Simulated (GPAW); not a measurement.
# Sn (Fd-3m) in GPAW: a series of runs

The runs below take Sn through relaxation of cell and atoms, with PBEsol.

All numbers are computed with GPAW 26.7.0; they aren't measurements. Logs are shortened: lines on timing, memory, paths and dates and some standing lists are left out, and cuts for length are marked. The log counts tension as positive stress, the text compression.

## 1. The structure

The structure is cubic, space group Fd-3m (No. 227). Conventional cell: a = 6.467 Å, b = 6.467 Å, c = 6.467 Å, α = 90.00°, β = 90.00°, γ = 90.00°. Around Sn (site symmetry -43m) lie 4 Sn at 2.80 Å.

This isn't the form of Sn at room conditions, which is tetragonal (white tin).

## 2. Relaxation of cell and atoms, PBEsol

run.py reads:

```python
from ase import Atoms
from ase.filters import FrechetCellFilter
from ase.io import write
from ase.optimize import BFGS
from gpaw import GPAW, PW, setup_paths

setup_paths.insert(0, '.')

atoms = Atoms(['Sn', 'Sn'],
              cell=[[0.0, 3.2333428, 3.2333428],
                    [3.2333428, 0.0, 3.2333428],
                    [3.2333428, 3.2333428, 0.0]],
              scaled_positions=[[0.75, 0.75, 0.75],
                                [0.5, 0.5, 0.5]],
              pbc=True)

calc = GPAW(mode=PW(600),
            xc='PBEsol',
            kpts={'size': (7, 7, 7), 'gamma': True},
            occupations={'name': 'fermi-dirac', 'width': 0.05},
            nbands=24,
            convergence={'density': 1e-05, 'forces': 0.0001},
            maxiter=150,
            txt='gpaw.txt')
atoms.calc = calc
opt = BFGS(FrechetCellFilter(atoms), trajectory='relax.traj', logfile='-')
done = opt.run(fmax=0.02, steps=60)
calc.write('gs.gpw')
write('result.traj', atoms)
print('Converged:', done)
print('Cell:', atoms.cell.cellpar().round(4))
print('Volume:', round(atoms.get_volume(), 4))
print(atoms.get_scaled_positions().round(5))
```

Potentials or basis: PAW data sets generated in the run's folder for this functional, pw.

The run is started by

```sh
$ gpaw-setup -f PBEsol Sn
$ OMP_NUM_THREADS=1 python run.py
```

gpaw.txt:

```text
__  _  _
 | _ |_)|_||  |
 |__||  | ||/\| - 26.7.0

Input parameters:
  mode=PW(ecut=600.0),
  convergence={'density': 1e-05, 'forces': 0.0001},
  kpts=MonkhorstPack(size=(7, 7, 7), gamma=True),
  maxiter=150,
  nbands=24,
  occupations=Occupations(name='fermi-dirac', width=0.05),
  xc=XC(name='PBEsol')

Diagonalizing LCAO Hamiltonian
Converting LCAO to pw mode

            Sn

       Sn

Atoms  # Å, Bohr magnetons
|   | symbol |        x |        y |        z |    initial magnetic moments |
|---|--------|----------|----------|----------|-----------------------------|
| 0 |     Sn | 4.850014 | 4.850014 | 4.850014 | ( 0.0000,  0.0000,  0.0000) |
| 1 |     Sn | 3.233343 | 3.233343 | 3.233343 | ( 0.0000,  0.0000,  0.0000) |

Unit cell  # Å
| periodic |        x |        y |        z |  lengths |    angles |
|----------|----------|----------|----------|----------|-----------|
|      yes | 0.000000 | 3.233343 | 3.233343 | 4.572637 | 60.000000 |
|      yes | 3.233343 | 0.000000 | 3.233343 | 4.572637 | 60.000000 |
|      yes | 3.233343 | 3.233343 | 0.000000 | 4.572637 | 60.000000 |

Number of symmetries: 24
Symmetry operations  # r_c * U_cc + t_c -> r_c
|    | kind |            matrix            |
|----|------|------------------------------|
|  0 |  E   |  1, 0, 0,  0, 1, 0,  0, 0, 1 |
|  1 |  σ   |  1, 0, 0,  0, 0, 1,  0, 1, 0 |
|  2 |  σ   |  1, 0,-1,  0, 1,-1,  0, 0,-1 |
|  3 |  C3  |  1, 0,-1,  0, 0,-1,  0, 1,-1 |
|  4 |  C3  |  1,-1, 0,  0,-1, 1,  0,-1, 0 |
|  5 |  σ   |  1,-1, 0,  0,-1, 0,  0,-1, 1 |
|  6 |  σ   |  0, 1, 0,  1, 0, 0,  0, 0, 1 |
|  7 |  C3  |  0, 1, 0,  0, 0, 1,  1, 0, 0 |
|  8 |  C2  |  0, 1,-1,  1, 0,-1,  0, 0,-1 |
|  9 |  S4  |  0, 1,-1,  0, 0,-1,  1, 0,-1 |
| 10 |  C3  |  0, 0, 1,  1, 0, 0,  0, 1, 0 |
| 11 |  σ   |  0, 0, 1,  0, 1, 0,  1, 0, 0 |
| 12 |  S4  |  0, 0,-1,  1, 0,-1,  0, 1,-1 |
| 13 |  C3  |  0, 0,-1,  0, 1,-1,  1, 0,-1 |
| 14 |  S4  |  0,-1, 1,  1,-1, 0,  0,-1, 0 |
| 15 |  C2  |  0,-1, 1,  0,-1, 0,  1,-1, 0 |
| 16 |  C3  |  0,-1, 0,  1,-1, 0,  0,-1, 1 |
| 17 |  S4  |  0,-1, 0,  0,-1, 1,  1,-1, 0 |
| 18 |  S4  | -1, 1, 0, -1, 0, 1, -1, 0, 0 |
| 19 |  C3  | -1, 1, 0, -1, 0, 0, -1, 0, 1 |
| 20 |  C3  | -1, 0, 1, -1, 1, 0, -1, 0, 0 |
| 21 |  S4  | -1, 0, 1, -1, 0, 0, -1, 1, 0 |
| 22 |  σ   | -1, 0, 0, -1, 1, 0, -1, 0, 1 |
| 23 |  C2  | -1, 0, 0, -1, 0, 1, -1, 1, 0 |
[... 146 lines left out ...]
|        ... |               |           |
|          4 |       -16.661 |     2.000 |
|          5 |       -16.340 |     2.000 |
|          6 |       -16.340 |     2.000 |
|          7 |       -16.340 |     2.000 |
|          8 |       -16.331 |     2.000 |
|          9 |       -16.331 |     2.000 |
[... 8 lines left out ...]
|         18 |         9.792 |     0.000 |
|         19 |        12.893 |     0.000 |
|        ... |               |           |
|         23 |        13.181 |     0.000 |

No gap
No difference between direct/indirect transitions

Stress tensor  # eV/Ang^3
|         x |         y |         z |
|-----------|-----------|-----------|
| -0.007925 |  0.000000 |  0.000000 |
|  0.000000 | -0.007925 |  0.000000 |
|  0.000000 |  0.000000 | -0.007925 |

Forces  # eV/Ang
|       x |        y |        z |
|---------|----------|----------|
| 0.00000 | -0.00000 | -0.00000 |  # Sn   0
| 0.00000 | -0.00000 |  0.00000 |  # Sn   1

Interpolating wave functions to new cell

            Sn

       Sn

Atoms  # Å, Bohr magnetons
|   | symbol |        x |        y |        z |    initial magnetic moments |
|---|--------|----------|----------|----------|-----------------------------|
| 0 |     Sn | 4.859304 | 4.859304 | 4.859304 | ( 0.0000,  0.0000,  0.0000) |
| 1 |     Sn | 3.239536 | 3.239536 | 3.239536 | ( 0.0000,  0.0000,  0.0000) |

Unit cell  # Å
| periodic |        x |         y |         z |  lengths |    angles |
|----------|----------|-----------|-----------|----------|-----------|
|      yes | 0.000000 |  3.239536 |  3.239536 | 4.581396 | 60.000000 |
|      yes | 3.239536 | -0.000000 |  3.239536 | 4.581396 | 60.000000 |
|      yes | 3.239536 |  3.239536 | -0.000000 | 4.581396 | 60.000000 |

Number of symmetries: 24
Symmetry operations  # r_c * U_cc + t_c -> r_c
|    | kind |            matrix            |
|----|------|------------------------------|
|  0 |  E   |  1, 0, 0,  0, 1, 0,  0, 0, 1 |
|  1 |  σ   |  1, 0, 0,  0, 0, 1,  0, 1, 0 |
|  2 |  σ   |  1, 0,-1,  0, 1,-1,  0, 0,-1 |
|  3 |  C3  |  1, 0,-1,  0, 0,-1,  0, 1,-1 |
|  4 |  C3  |  1,-1, 0,  0,-1, 1,  0,-1, 0 |
|  5 |  σ   |  1,-1, 0,  0,-1, 0,  0,-1, 1 |
|  6 |  σ   |  0, 1, 0,  1, 0, 0,  0, 0, 1 |
|  7 |  C3  |  0, 1, 0,  0, 0, 1,  1, 0, 0 |
|  8 |  C2  |  0, 1,-1,  1, 0,-1,  0, 0,-1 |
|  9 |  S4  |  0, 1,-1,  0, 0,-1,  1, 0,-1 |
| 10 |  C3  |  0, 0, 1,  1, 0, 0,  0, 1, 0 |
| 11 |  σ   |  0, 0, 1,  0, 1, 0,  1, 0, 0 |
| 12 |  S4  |  0, 0,-1,  1, 0,-1,  0, 1,-1 |
| 13 |  C3  |  0, 0,-1,  0, 1,-1,  1, 0,-1 |
| 14 |  S4  |  0,-1, 1,  1,-1, 0,  0,-1, 0 |
| 15 |  C2  |  0,-1, 1,  0,-1, 0,  1,-1, 0 |
| 16 |  C3  |  0,-1, 0,  1,-1, 0,  0,-1, 1 |
| 17 |  S4  |  0,-1, 0,  0,-1, 1,  1,-1, 0 |
| 18 |  S4  | -1, 1, 0, -1, 0, 1, -1, 0, 0 |
| 19 |  C3  | -1, 1, 0, -1, 0, 0, -1, 0, 1 |
| 20 |  C3  | -1, 0, 1, -1, 1, 0, -1, 0, 0 |
| 21 |  S4  | -1, 0, 1, -1, 0, 0, -1, 1, 0 |
| 22 |  σ   | -1, 0, 0, -1, 1, 0, -1, 0, 1 |
| 23 |  C2  | -1, 0, 0, -1, 0, 1, -1, 1, 0 |
[... 144 lines left out ...]
|        ... |               |           |
|          4 |       -16.707 |     2.000 |
|          5 |       -16.391 |     2.000 |
|          6 |       -16.391 |     2.000 |
|          7 |       -16.391 |     2.000 |
|          8 |       -16.383 |     2.000 |
|          9 |       -16.383 |     2.000 |
[... 8 lines left out ...]
|         18 |         9.731 |     0.000 |
|         19 |        12.821 |     0.000 |
|        ... |               |           |
|         23 |        13.121 |     0.000 |

No gap
No difference between direct/indirect transitions

Stress tensor  # eV/Ang^3
|         x |         y |         z |
|-----------|-----------|-----------|
| -0.006219 |  0.000000 | -0.000000 |
|  0.000000 | -0.006219 | -0.000000 |
| -0.000000 | -0.000000 | -0.006219 |

Forces  # eV/Ang
|       x |        y |        z |
|---------|----------|----------|
| 0.00000 | -0.00000 | -0.00000 |  # Sn   0
| 0.00000 | -0.00000 | -0.00000 |  # Sn   1

Interpolating wave functions to new cell

            Sn

       Sn

Atoms  # Å, Bohr magnetons
|   | symbol |        x |        y |        z |    initial magnetic moments |
|---|--------|----------|----------|----------|-----------------------------|
| 0 |     Sn | 4.894244 | 4.894244 | 4.894244 | ( 0.0000,  0.0000,  0.0000) |
| 1 |     Sn | 3.262829 | 3.262829 | 3.262829 | ( 0.0000,  0.0000,  0.0000) |

Unit cell  # Å
| periodic |        x |         y |        z |  lengths |    angles |
|----------|----------|-----------|----------|----------|-----------|
|      yes | 0.000000 |  3.262829 | 3.262829 | 4.614337 | 60.000000 |
|      yes | 3.262829 | -0.000000 | 3.262829 | 4.614337 | 60.000000 |
|      yes | 3.262829 |  3.262829 | 0.000000 | 4.614337 | 60.000000 |

Number of symmetries: 24
Symmetry operations  # r_c * U_cc + t_c -> r_c
|    | kind |            matrix            |
|----|------|------------------------------|
|  0 |  E   |  1, 0, 0,  0, 1, 0,  0, 0, 1 |
|  1 |  σ   |  1, 0, 0,  0, 0, 1,  0, 1, 0 |
|  2 |  σ   |  1, 0,-1,  0, 1,-1,  0, 0,-1 |
|  3 |  C3  |  1, 0,-1,  0, 0,-1,  0, 1,-1 |
|  4 |  C3  |  1,-1, 0,  0,-1, 1,  0,-1, 0 |
|  5 |  σ   |  1,-1, 0,  0,-1, 0,  0,-1, 1 |
|  6 |  σ   |  0, 1, 0,  1, 0, 0,  0, 0, 1 |
|  7 |  C3  |  0, 1, 0,  0, 0, 1,  1, 0, 0 |
|  8 |  C2  |  0, 1,-1,  1, 0,-1,  0, 0,-1 |
|  9 |  S4  |  0, 1,-1,  0, 0,-1,  1, 0,-1 |
| 10 |  C3  |  0, 0, 1,  1, 0, 0,  0, 1, 0 |
| 11 |  σ   |  0, 0, 1,  0, 1, 0,  1, 0, 0 |
| 12 |  S4  |  0, 0,-1,  1, 0,-1,  0, 1,-1 |
| 13 |  C3  |  0, 0,-1,  0, 1,-1,  1, 0,-1 |
| 14 |  S4  |  0,-1, 1,  1,-1, 0,  0,-1, 0 |
| 15 |  C2  |  0,-1, 1,  0,-1, 0,  1,-1, 0 |
| 16 |  C3  |  0,-1, 0,  1,-1, 0,  0,-1, 1 |
| 17 |  S4  |  0,-1, 0,  0,-1, 1,  1,-1, 0 |
| 18 |  S4  | -1, 1, 0, -1, 0, 1, -1, 0, 0 |
| 19 |  C3  | -1, 1, 0, -1, 0, 0, -1, 0, 1 |
| 20 |  C3  | -1, 0, 1, -1, 1, 0, -1, 0, 0 |
| 21 |  S4  | -1, 0, 1, -1, 0, 0, -1, 1, 0 |
| 22 |  σ   | -1, 0, 0, -1, 1, 0, -1, 0, 1 |
| 23 |  C2  | -1, 0, 0, -1, 0, 1, -1, 1, 0 |
[... 145 lines left out ...]
|        ... |               |           |
|          4 |       -16.878 |     2.000 |
|          5 |       -16.580 |     2.000 |
|          6 |       -16.580 |     2.000 |
|          7 |       -16.580 |     2.000 |
|          8 |       -16.574 |     2.000 |
|          9 |       -16.574 |     2.000 |
[... 8 lines left out ...]
|         18 |         9.505 |     0.000 |
|         19 |        12.559 |     0.000 |
|        ... |               |           |
|         23 |        12.897 |     0.000 |

No gap
No difference between direct/indirect transitions

Stress tensor  # eV/Ang^3
|         x |         y |         z |
|-----------|-----------|-----------|
| -0.000255 | -0.000000 | -0.000000 |
| -0.000000 | -0.000255 |  0.000000 |
| -0.000000 |  0.000000 | -0.000255 |

Forces  # eV/Ang
|        x |        y |        z |
|----------|----------|----------|
|  0.00000 | -0.00000 |  0.00000 |  # Sn   0
| -0.00000 | -0.00000 | -0.00000 |  # Sn   1

# Writing to gs.gpw (mode='')
```

Run time: 50 s. Hardware: 1 thread of Arm Neoverse V2, shared host; peak memory 0.2 GiB.

What came out:

* Free energy: -8.8779 eV
* Relaxed volume: 34.74 Å³/atom
* Relaxed cell: a = 4.614 Å, b = 4.614 Å, c = 4.614 Å, α = 60.00°, β = 60.00°, γ = 60.00°
* Space group after relaxing (to 0.05 Å): Fd-3m (No. 227)
* Energy gained by relaxing: 3.7 meV/atom
* Ionic steps: 3
* Pressure after relaxing: 0.0 GPa
* Band gap on the k mesh: none (metal or under the smearing width)

Step by step:
| step | energy change (eV) | largest force (eV/Å) | pressure (GPa) | volume (Å³) |
| --- | --- | --- | --- | --- |
| 1 | 0.0000 | 0.0000 | 1.27 | 67.61 |
| 2 | -0.0028 | 0.0000 | 1.00 | 68.00 |
| 3 | -0.0074 | 0.0000 | 0.04 | 69.47 |

Final structure:
```
Sn
1.0
     0.00000    3.26283    3.26283
     3.26283    0.00000    3.26283
     3.26283    3.26283    0.00000
Sn
2
Direct
  0.75000 0.75000 0.75000
  0.50000 0.50000 0.50000
```

Caveat: the real-space grid changes only in steps as the cell moves. Zero-point motion and thermal expansion aren't in these numbers.

## 3. Relaxation of cell and atoms, PBEsol, target pressure 2 GPa, at which the enthalpy is minimised

run.py, as its differences from that of step 2:

```diff
@@ -4,2 +4,3 @@
 from ase.optimize import BFGS
+from ase.units import GPa
 from gpaw import GPAW, PW, setup_paths
@@ -25,3 +26,3 @@
 atoms.calc = calc
-opt = BFGS(FrechetCellFilter(atoms), trajectory='relax.traj', logfile='-')
+opt = BFGS(FrechetCellFilter(atoms, scalar_pressure=2 * GPa), trajectory='relax.traj', logfile='-')
 done = opt.run(fmax=0.02, steps=60)
```

Potentials or basis: PAW data sets generated in the run's folder for this functional, pw.

The run is started by

```sh
$ gpaw-setup -f PBEsol Sn
$ OMP_NUM_THREADS=1 python run.py
```

Wall time 49 s (1 thread of Arm Neoverse V2, shared host); peak memory 0.2 GiB.

Results (log left out):

- Free energy: -8.8600 eV
- Relaxed volume: 33.31 Å³/atom
- Relaxed cell: a = 4.550 Å, b = 4.550 Å, c = 4.550 Å, α = 60.00°, β = 60.00°, γ = 60.00°
- Space group after relaxing (to 0.05 Å): Fd-3m (No. 227)
- Energy change on relaxing (the enthalpy is what falls): +5.1 meV/atom
- Ionic steps: 3
- Pressure after relaxing: 2.0 GPa
- Band gap on the k mesh: none (metal or under the smearing width)

Step by step:
| step | energy change (eV) | largest force (eV/Å) | pressure (GPa) | volume (Å³) |
| --- | --- | --- | --- | --- |
| 1 | 0.0000 | 0.0000 | 1.27 | 67.61 |
| 2 | 0.0019 | 0.0000 | 1.43 | 67.38 |
| 3 | 0.0102 | 0.0000 | 2.01 | 66.61 |

Final structure:
```yaml
crystal:
  lattice:
    - [0.00000, 3.21740, 3.21740]
    - [3.21740, 0.00000, 3.21740]
    - [3.21740, 3.21740, 0.00000]
  atoms:
    - { symbol: Sn, position: [0.75000, 0.75000, 0.75000] }
    - { symbol: Sn, position: [0.50000, 0.50000, 0.50000] }
```

Levels at points of the mesh, in eV from the Fermi level:
```tsv
k point	band 11	band 12	band 13	band 14	band 15	band 16	band 17	band 18
(0.00, 0.00, 0.00)	-10.75	-0.46	0.11	0.11	0.11	2.18	2.18	2.18
```

Caveat: the real-space grid changes only in steps as the cell moves.

## 4. Relaxation of cell and atoms, PBEsol, target pressure 5 GPa, at which the enthalpy is minimised

run.py, as its differences from that of step 3:

```diff
@@ -26,3 +26,3 @@
 atoms.calc = calc
-opt = BFGS(FrechetCellFilter(atoms, scalar_pressure=2 * GPa), trajectory='relax.traj', logfile='-')
+opt = BFGS(FrechetCellFilter(atoms, scalar_pressure=5 * GPa), trajectory='relax.traj', logfile='-')
 done = opt.run(fmax=0.02, steps=60)
```

The run is started by

```sh
$ gpaw-setup -f PBEsol Sn
$ OMP_NUM_THREADS=1 python run.py
```

Run time: 65 s. Hardware: 1 thread of Arm Neoverse V2, shared host; peak memory 0.23 GiB.

It converged, with:

- Free energy: -8.7885 eV
- Relaxed volume: 31.64 Å³/atom
- Relaxed cell: a = 4.473 Å, b = 4.473 Å, c = 4.473 Å, α = 60.00°, β = 60.00°, γ = 60.00°
- Space group after relaxing (to 0.05 Å): Fd-3m (No. 227)
- Energy change on relaxing (the enthalpy is what falls): +40.8 meV/atom
- Ionic steps: 4
- Pressure after relaxing: 5.0 GPa
- Band gap on the k mesh: none (metal or under the smearing width)

The path:
```csv
step,energy change (eV),largest force (eV/Å),pressure (GPa),volume (Å³)
1,0.0000,0.0000,1.27,67.61
2,0.0120,0.0000,2.12,66.48
3,0.0904,0.0000,5.27,63.02
4,0.0816,0.0000,4.99,63.29
```

Final structure:
```
CELL_PARAMETERS angstrom
0.00000 3.16301 3.16301
3.16301 0.00000 3.16301
3.16301 3.16301 0.00000
ATOMIC_POSITIONS crystal
Sn 0.75000 0.75000 0.75000
Sn 0.50000 0.50000 0.50000
```

Levels at points of the mesh, in eV from the Fermi level:
```csv
k point,band 12,band 13,band 14,band 15,band 16,band 17
"(0.00, 0.00, 0.00)",-0.18,0.03,0.03,0.03,2.10,2.10
```

Caveat: the real-space grid changes only in steps as the cell moves.

## 5. Summary

```tsv
cell	target pressure	gap on the mesh (eV)	pressure (GPa)
relaxed	-	none	0.0
relaxed to 2 GPa	2 GPa	none	2.0
relaxed to 5 GPa	5 GPa	none	5.0
```

Alike in all rows: task relaxation of cell and atoms; level PBEsol; potentials or basis PAW data sets generated in the run's folder for this functional, pw; no spin polarisation; k mesh 7 × 7 × 7; cutoff (eV) 600; smearing fermi-dirac 0.05 eV.

Caveats: the real-space grid changes only in steps as the cell moves.

Absolute energies hang on the potentials; compare differences alone.
